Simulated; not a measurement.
Set up this calculation, as the native input.

- Task: single point
- Functional: PBEsol
- Potentials or basis: built-in PAW
- Cutoff: 420 eV (not typed: the program's choice for these potentials)
- k mesh: 7 × 7 × 4
- Occupations: fermi-dirac, width 0.05 eV
- Spin: no spin polarisation

The system is MnI2.

```
CELL_PARAMETERS angstrom
4.16000 0.00000 0.00000
-2.08000 3.60267 0.00000
0.00000 0.00000 6.82000
ATOMIC_POSITIONS crystal
I 0.66667 0.33333 0.75000
I 0.33333 0.66667 0.25000
Mn 0.00000 0.00000 0.00000
```

One way to write it, as run:

input.yaml

```yaml
crystal:
  lattice:
    - [4.16, 0.0, 0.0]
    - [-2.08, 3.6026656797, 0.0]
    - [0.0, 0.0, 6.82]
  atoms:
    - { symbol: I, position: [0.6666666667, 0.3333333333, 0.75] }
    - { symbol: I, position: [0.3333333333, 0.6666666667, 0.25] }
    - { symbol: Mn, position: [0.0, 0.0, 0.0] }
hamiltonian:
  xc: pbesol
  pseudopotentials: { kind: paw }
kpoints:
  mp_grid: { grid: [7, 7, 4] }
scf:
  occupations: { method: fermi_dirac, width: 0.05 }
output:
  forces: true
  stress: true
  eigenvalues: true
  write_density: true
  write_potential: true
  elf: true
  volumetric_format: npy
```

Potentials or basis: built-in PAW.

Command:

```console
$ dft run input.yaml --threads 2 --pin off --max-ram 5632MiB --backend cpu --events-out ev --progress --plain --runs-dir out
```

It gave:

```yaml
Pressure: -9.6 GPa
Largest_force: 1.848 eV/Å
Band_gap_on_the_k_mesh: none (metal or under the smearing width)
```

Caveat: the cell's inner coordinates are idealised or old, which leaves forces on the atoms; this functional lacks dispersion, which binds the layers, so the pressure and a relaxed spacing across them are unreliable; an odd number of electrons without spin polarisation forces a metal; a magnetic or distorted state may lie lower; the run has no spin polarisation; semilocal functionals often make such compounds metallic where correlation or magnetic order opens a gap, which also shifts bond lengths; the PAW data sets come from PBE, with cores solved anew for the run's functional, which leaves a small shift of forces and pressure.

Wall time 3.1 s on 2 threads of Arm Neoverse V2, on a shared host, peak memory 0.41 GiB.
